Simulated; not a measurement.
## InP: stiffness from a series of strains

```
CELL_PARAMETERS angstrom
0.00000 2.85500 2.85500
2.85500 0.00000 2.85500
2.85500 2.85500 0.00000
ATOMIC_POSITIONS crystal
In 0.00000 0.00000 0.00000
P 0.50000 0.50000 0.50000
```

Atom numbers follow the list: In1, P2.

The cell comes from COD entry 1538565, which wasn't checked; take it as a given geometry.

No spin–orbit coupling, which matters for the heavy atoms here.

Method: DFT, PBEsol, all-electron LAPW, scalar-relativistic.

The runs use a Γ-centred 11×11×11 k mesh, Fermi–Dirac smearing of 0.03 eV, basis error target 0.25 meV/atom, no spin polarisation.

The strain is applied along the Cartesian axes of the cell as listed (γ is the engineering shear, twice εxy = εyz = εzx). Fractional coordinates are held (clamped ions).

σ is the change of stress from the unstrained cell, whose pressure is -8.23 GPa (positive in compression); in σ tension is positive, so slopes are stress–strain coefficients at that pressure. In a metal the k mesh adds noise.

Only quantities that a quadratic follows smoothly over the whole series are listed; rougher ones are left out.

```
      γ  σxy (GPa)
-0.0300      -0.81
-0.0200      -0.55
-0.0100      -0.27
 0.0000       0.00
 0.0100       0.29
 0.0300       0.92
```

Fit the series and read off the stiffness at zero strain.

Least-squares fits y = p0 + p1 x + p2 x² to the rows give σxy (GPa): p1 = 28.8, p2 = 58. So C44 (clamped ions) = 29 GPa.

One run, at γ = 0.0200, is withheld. Predict its row.

The fits give 0.60; the run gave 0.60.

Timing: 7 timed runs behind this (inputs of 2 atoms) took 21 to 38 s of wall time each (median 31 s), on one thread of Arm Neoverse V1 or Arm Neoverse V2. Launch command: `dft run input.yaml --threads 1 --pin off --max-ram 3072MiB --backend cpu --events-out ev --progress --plain --runs-dir out`. The hosts were shared with other jobs. The program was a development build.
